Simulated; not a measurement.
Input and command of a calculation (plane waves; scalar-relativistic PAW potentials unless the input names others):

```yaml
crystal:
  lattice:
    - [3.2024995627, 0.0, 0.0]
    - [0.0, 3.2024995627, 0.0]
    - [0.0, 0.0, 25.4948902235]
  atoms:
    - { symbol: Si, position: [0.0, 0.0, 0.3334001412] }
    - { symbol: W, position: [0.5, 0.5, 0.3841362679] }
    - { symbol: Si, position: [0.0, 0.0, 0.4348723945] }
    - { symbol: Si, position: [0.5, 0.5, 0.4851593485] }
    - { symbol: W, position: [0.0, 0.0, 0.5349651954] }
    - { symbol: Si, position: [0.5, 0.5, 0.5883590465] }
    - { symbol: B, position: [0.5, 0.5, 0.6667746717] }
basis:
  ecutwfc: 420
  xc_grid: 4
kpoints:
  mp_grid: { grid: [9, 9, 1] }
hamiltonian:
  xc: pbesol
scf:
  occupations: { method: tetrahedron }
  mixing: { algorithm: broyden, beta: 0.7, ndim: 4 }
output:
  forces: true
  eigenvalues: true
efield:
  axis: 3
  dipole_correction: true
  ramp_width: 0.04
```

```bash
dft run input.yaml --threads 1 --pin off --max-ram 2560MiB --backend cpu --events-out ev --progress --plain --runs-dir out
```

Abridged log:
```
Warning: output.forces, output.stress, relax.cell or npt_langevin: where a Kohn–Sham band that disperses or a degenerate level is filled in part under the method tetrahedron, the forces or the stress that this run publishes need not agree with its energy (scf.occupations.method in the input reference, under Limitations); prefer a smearing scheme for the forces or the stress
Pseudopotentials: kind: paw
Pseudopotential: Si, paw, valence charge 4, recommended cutoff 420 eV (normal)
Pseudopotential: W, paw, valence charge 14, recommended cutoff 420 eV (normal)
Pseudopotential: B, paw, valence charge 3, recommended cutoff 420 eV (normal)
Functional definition: PBEsol
Crystal: 7 atoms, lattice volume = 261.476 Å³
Basis set: ecut = 420 eV, 5133 PW (Γ), exchange–correlation on 96×96×720 points (64 copies of the dense FFT grid, shifted against one another)
Bands: 31, of which v1, the nominal top of the filled ones, is band 24 counted from 1 (23 counted from 0)
Symmetry: 8 space group operations
Space group: P4mm (ITA 99), of the structure as read, at distance tolerance 6.4e-5 Å
k-points: 15 of 81
Initial density: superposition of atomic densities (neutral atoms: chi_scale 0, normalization atom), corrected by the library's trained network
Initial wavefunctions: pseudopotential atomic-orbital guess
Functional: x = pbesol(κ = 0.804, μ = 0.12345679), c = pbesol(β = 0.046)
SCF iter   1: F=—  HF=-23147.477521 eV  |F-HF|=—  |Δ(HF+E_count)|=         —  Δρ=1.26e-2  dr2=7.61e0  ethr=1.77e-3  p=-0.117 e·Å  D=-8.12e-2 V/Å  ΔV_dip=2.07 eV  dr2_dipole=2.82e0  V_vac-E_F(+/−)=7.12/5.05 eV  ⟨swp⟩=11.7  Hψ=3043  notcnv=0
efield: sawtooth ramp at fractional position 0.9801 (placed from the atoms, in the widest stretch of the axis that holds none; the zero of the levels goes with the place), width 0.0400; the density the first Hamiltonian is built on has a dipole p = -0.117 e·Å; the dipole correction subtracts the counter field D = -8.12e-2 V/Å, which shifts the + side's vacuum level by +2.07 eV against the − side's; the planar-averaged density in the ramp window peaks in size at 1.8e-5 e/Å³
SCF iter   2: F=—  HF=-23147.550816 eV  |F-HF|=—  |Δ(HF+E_count)|=   7.33e-2  Δρ=1.45e-2  dr2=5.50e0  ethr=1.77e-3  p=-0.118 e·Å  D=-8.14e-2 V/Å  ΔV_dip=2.08 eV  dr2_dipole=2.26e0  V_vac-E_F(+/−)=7.12/5.04 eV  ⟨swp⟩=3.3  Hψ=783  notcnv=0  defer=35  κ⁻¹=1.0e0(r=1)
SCF iter   3: F=—  HF=-23147.771103 eV  |F-HF|=—  |Δ(HF+E_count)|=   2.20e-1  Δρ=1.40e-2  dr2=1.16e1  ethr=1.77e-3  p=-0.154 e·Å  D=-1.07e-1 V/Å  ΔV_dip=2.72 eV  dr2_dipole=2.54e0  V_vac-E_F(+/−)=6.47/3.75 eV  ⟨swp⟩=3.3  Hψ=811  notcnv=0  defer=34  κ⁻¹=1.5e-1(r=2)
SCF iter   4: F=—  HF=-23147.562778 eV  |F-HF|=—  |Δ(HF+E_count)|=   2.08e-1  Δρ=1.12e-2  dr2=1.01e1  ethr=1.77e-3  p=-0.090 e·Å  D=-6.24e-2 V/Å  ΔV_dip=1.59 eV  dr2_dipole=4.44e0  V_vac-E_F(+/−)=6.49/4.90 eV  ⟨swp⟩=3.1  Hψ=765  notcnv=0  defer=30  κ⁻¹=8.4e-3(r=3)
SCF iter   5: F=—  HF=-23147.368812 eV  |F-HF|=—  |Δ(HF+E_count)|=   1.94e-1  Δρ=4.42e-3  dr2=4.84e-1  ethr=1.77e-3  p=-0.098 e·Å  D=-6.81e-2 V/Å  ΔV_dip=1.74 eV  dr2_dipole=1.91e-1  V_vac-E_F(+/−)=6.48/4.74 eV  ⟨swp⟩=2.5  Hψ=739  notcnv=0  defer=26  κ⁻¹=4.4e-4(r=4)
SCF iter   6: F=—  HF=-23147.355847 eV  |F-HF|=—  |Δ(HF+E_count)|=   1.30e-2  Δρ=2.95e-3  dr2=1.90e-1  ethr=1.03e-3  p=-0.118 e·Å  D=-8.17e-2 V/Å  ΔV_dip=2.08 eV  dr2_dipole=5.04e-2  V_vac-E_F(+/−)=6.63/4.55 eV  ⟨swp⟩=1.5  Hψ=605  notcnv=0  defer=29  κ⁻¹=1.9e-3(r=4)
SCF iter   7: F=—  HF=-23147.361164 eV  |F-HF|=—  |Δ(HF+E_count)|=   5.32e-3  Δρ=5.01e-3  dr2=8.94e-1  ethr=4.04e-4  p=-0.125 e·Å  D=-8.67e-2 V/Å  ΔV_dip=2.21 eV  dr2_dipole=3.80e-1  V_vac-E_F(+/−)=6.88/4.67 eV  ⟨swp⟩=2.7  Hψ=677  notcnv=0  defer=33  κ⁻¹=2.0e-3(r=4)
SCF iter   8: F=—  HF=-23147.346719 eV  |F-HF|=—  |Δ(HF+E_count)|=   1.44e-2  Δρ=8.68e-4  dr2=9.69e-3  ethr=4.04e-4  p=-0.114 e·Å  D=-7.92e-2 V/Å  ΔV_dip=2.02 eV  dr2_dipole=1.78e-3  V_vac-E_F(+/−)=6.64/4.62 eV  ⟨swp⟩=2.0  Hψ=595  notcnv=0  defer=33  κ⁻¹=3.0e-4(r=4)
   ...
SCF iter  36: F=—  HF=-23147.345864 eV  |F-HF|=—  |Δ(HF+E_count)|=   1.13e-6  Δρ=6.99e-6  dr2=9.87e-7  ethr=1.89e-9  p=-0.117 e·Å  D=-8.06e-2 V/Å  ΔV_dip=2.06 eV  dr2_dipole=1.43e-7  V_vac-E_F(+/−)=6.68/4.62 eV  ⟨swp⟩=2.6  Hψ=711  notcnv=0  defer=34  κ⁻¹=3.6e-2(r=4)
SCF iter  37: F=—  HF=-23147.345862 eV  |F-HF|=—  |Δ(HF+E_count)|=   1.40e-6  Δρ=4.29e-6  dr2=3.10e-7  ethr=1.89e-9  p=-0.116 e·Å  D=-8.06e-2 V/Å  ΔV_dip=2.05 eV  dr2_dipole=3.50e-9  V_vac-E_F(+/−)=6.68/4.63 eV  ⟨swp⟩=2.5  Hψ=637  notcnv=0  defer=34  κ⁻¹=5.8e-3(r=4)
SCF iter  38: F=—  HF=-23147.345863 eV  |F-HF|=—  |Δ(HF+E_count)|=   7.71e-7  Δρ=4.75e-6  dr2=6.97e-7  ethr=6.59e-10  p=-0.116 e·Å  D=-8.06e-2 V/Å  ΔV_dip=2.05 eV  dr2_dipole=3.39e-7  V_vac-E_F(+/−)=6.68/4.63 eV  ⟨swp⟩=2.7  Hψ=727  notcnv=0  defer=34  κ⁻¹=1.7e-2(r=4)
SCF iter  39: F=—  HF=-23147.345863 eV  |F-HF|=—  |Δ(HF+E_count)|=   2.47e-8  Δρ=1.99e-6  dr2=1.78e-7  ethr=6.59e-10  p=-0.116 e·Å  D=-8.06e-2 V/Å  ΔV_dip=2.06 eV  dr2_dipole=4.91e-8  V_vac-E_F(+/−)=6.68/4.63 eV  ⟨swp⟩=2.2  Hψ=628  notcnv=0  defer=34  κ⁻¹=8.0e-3(r=4)
SCF iter  40: F=—  HF=-23147.345863 eV  |F-HF|=—  |Δ(HF+E_count)|=   3.07e-7  Δρ=1.88e-5  dr2=1.15e-5  ethr=3.78e-10  p=-0.116 e·Å  D=-8.06e-2 V/Å  ΔV_dip=2.06 eV  dr2_dipole=3.68e-9  V_vac-E_F(+/−)=6.68/4.63 eV  ⟨swp⟩=4.0  Hψ=871  notcnv=0  defer=34  κ⁻¹=6.2e-3(r=4)
SCF iter  41: F=—  HF=-23147.345863 eV  |F-HF|=—  |Δ(HF+E_count)|=   8.07e-7  Δρ=8.45e-6  dr2=6.13e-6  ethr=3.78e-10  p=-0.117 e·Å  D=-8.06e-2 V/Å  ΔV_dip=2.06 eV  dr2_dipole=3.23e-6  V_vac-E_F(+/−)=6.68/4.62 eV  ⟨swp⟩=3.9  Hψ=802  notcnv=0  defer=34  κ⁻¹=3.3e-3(r=4)
SCF iter  42: F=—  HF=-23147.345863 eV  |F-HF|=—  |Δ(HF+E_count)|=   5.43e-7  Δρ=2.35e-6  dr2=1.06e-7  ethr=3.78e-10  p=-0.116 e·Å  D=-8.06e-2 V/Å  ΔV_dip=2.06 eV  dr2_dipole=2.33e-8  V_vac-E_F(+/−)=6.68/4.63 eV  ⟨swp⟩=2.9  Hψ=741  notcnv=0  defer=34  κ⁻¹=1.8e-3(r=4)
SCF iter  43: F=-23147.345863 eV  HF=-23147.345863 eV  |F-HF|=7.10e-8  |Δ(HF+E_count)|=   5.36e-7  Δρ=2.19e-6  dr2=7.18e-8  ethr=2.13e-10  p=-0.116 e·Å  D=-8.06e-2 V/Å  ΔV_dip=2.06 eV  dr2_dipole=2.62e-9  V_vac-E_F(+/−)=6.68/4.63 eV  ⟨swp⟩=10.5  Hψ=1973  notcnv=0
SCF 1 converged in 43 iterations: F = -23147.345863 eV  dr2 = 7.18e-8
SCF converged after 43 iterations
Stability not checked: this state was not tested for a lower state beside it, because cold or Methfessel-Paxton smearing, or corrected tetrahedra, fill the levels in a way that the test cannot read (fill_not_monotonic; see scf.lower_state_search)
Free energy (F): -23147.345863 eV
Harris-Foulkes:  -23147.345863 eV  (|F-HF|=7.10e-8)
Internal energy: -23147.345900 eV  (E = F + TS)
E sigma→0 (E₀):  -23147.345863 eV
Entropy (-TS):   0.000037 eV (0.005 meV/atom)
Fermi energy:    1.672064 eV
Dipole field:    D = -0.080545 V/Å  (p = -0.116388 e·Å, saw-weighted, corrected)
Work function:   Φ+ = 6.6795 eV   Φ− = 4.6260 eV
Levels:          The Fermi level and band energies are counted from a zero that moves with the ramp; work functions are not
--- Forces (eV/Å), atoms counted from 1 ---
  atom   1  Si     0.00000000     0.00000000     0.29235301
  atom   2  W      0.00000000     0.00000000    -0.11907331
  atom   3  Si     0.00000000     0.00000000    -0.16491989
  atom   4  Si     0.00000000     0.00000000    -0.03803052
  atom   5  W      0.00000000     0.00000000     0.01706163
  atom   6  Si     0.00000000     0.00000000     0.00880880
  atom   7  B      0.00000000     0.00000000     0.00374870
```

Apart from outputs, empty bands and the relaxation, which only the reference makes, the input differs from a reference run on usual settings in scf.occupations.width: 0.1 → not typed; scf.occupations.method: "gaussian" → "tetrahedron"; scf.mixing.algorithm: not typed → "broyden"; scf.mixing.beta: not typed → 0.7; scf.mixing.ndim: not typed → 4; basis.xc_grid: not typed → 4. The reference, at the same geometry, ended its own course with largest force 0.310 eV/Å (on an atom or along a direction that it held fixed), no gap on the mesh. This run converged in 43 SCF iterations with an energy at zero smearing 0.04 meV/atom below the reference's, largest force 0.292 eV/Å, no gap on the mesh.

The run took 38 s on 1 thread of AMD EPYC 7R43 64-Core Processor (Zen 3), with other jobs on the host, peak memory 0.7 GiB.